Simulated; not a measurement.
A 3-atom cell of PbI2 started from a crystallographic database, relaxed with r2SCAN+rVV10. The symmetry is P-3m1 (No. 164, trigonal); conventional cell a = 4.566 Å, c = 7.041 Å, 42.37 Å³ an atom. Around Pb lie 6 I at 3.24 Å; around I lie 3 Pb at 3.24 Å.

The axes x, y and z are those of this cell:
```
CELL_PARAMETERS angstrom
4.56573 0.00000 0.00000
-2.28286 3.95403 0.00000
0.00000 0.00000 7.04108
ATOMIC_POSITIONS crystal
Pb 0.00000 0.00000 0.00000
I 0.33333 0.66667 0.26678
I 0.66667 0.33333 0.73322
```

Unstrained: With PBE the gap is 2.228 eV and direct, at A. The r2SCAN gap is direct at A: 2.623 eV. The HSE06 gap is direct at A: 2.932 eV. Meshes: PBE 6×6×4, r2SCAN 6×6×4, HSE06 6×6×4. Strains are changes of length per length. After each strain the atoms were relaxed again with r2SCAN+rVV10 within the symmetry that the strain leaves, so tilts or polar shifts that break it weren't tested; points keep the names that they have in the unstrained zone. Calculated for a static, non-magnetic cell.

(1) Apply uniaxial +4.19 % along y, other directions held. How far does the gap move, against the unstrained cell?

(2) Apply epitaxial -1.25 % in the xy plane, free normal strain +1.22 %. How far does the gap move, against the unstrained cell?

Results:

(1) PBE: the gap goes from 2.228 to 2.221 eV (-0.007 eV); it turns from direct (A) to indirect ((0, 0.208, -0.229) → A [(0, 0, 1/2)]); least and direct gap lie within 0.04 eV, so its kind isn't settled. r2SCAN: the gap goes from 2.623 to 2.606 eV (-0.017 eV); it turns from direct (A) to indirect ((0, 0.208, -0.229) → A [(0, 0, 1/2)]); least and direct gap lie within 0.04 eV, so its kind isn't settled. HSE06: the gap goes from 2.932 to 2.938 eV (+0.006 eV); it turns from direct (A) to indirect ((0, 0.208, -0.229) → A [(0, 0, 1/2)]); least and direct gap lie within 0.04 eV, so its kind isn't settled.

(2) PBE: the gap goes from 2.228 to 2.249 eV (+0.021 eV). r2SCAN: the gap goes from 2.623 to 2.651 eV (+0.028 eV). HSE06: the gap goes from 2.932 to 2.943 eV (+0.011 eV).

Spin-orbit coupling is left out; in compounds of Pb, Bi, Tl or Hg it can lower a gap by up to about 1 eV, split its edges or invert the bands.

Where an edge lies off the special points, it is a point of the mesh or the k point where a search put PBE's edge or least direct gap, reused for the other functionals, whose own edges may lie a little apart.

Wall-clock times with 3 atoms in the input: PBE single point (3 runs), 1.6 to 2.9 s each; r2SCAN single point (3 runs), 3.1 to 6 s each; HSE06 single point (3 runs), 97 s to 2.7 min each. They ran on 4 threads of Arm Neoverse V2. Launch command: `dft run input.yaml --threads 4 --pin off --max-ram 5529MiB --backend cpu --events-out ev --progress --plain --runs-dir out`. The times give a sense of scale, and aren't a controlled comparison. The hosts were shared with other jobs. The program was a development build.
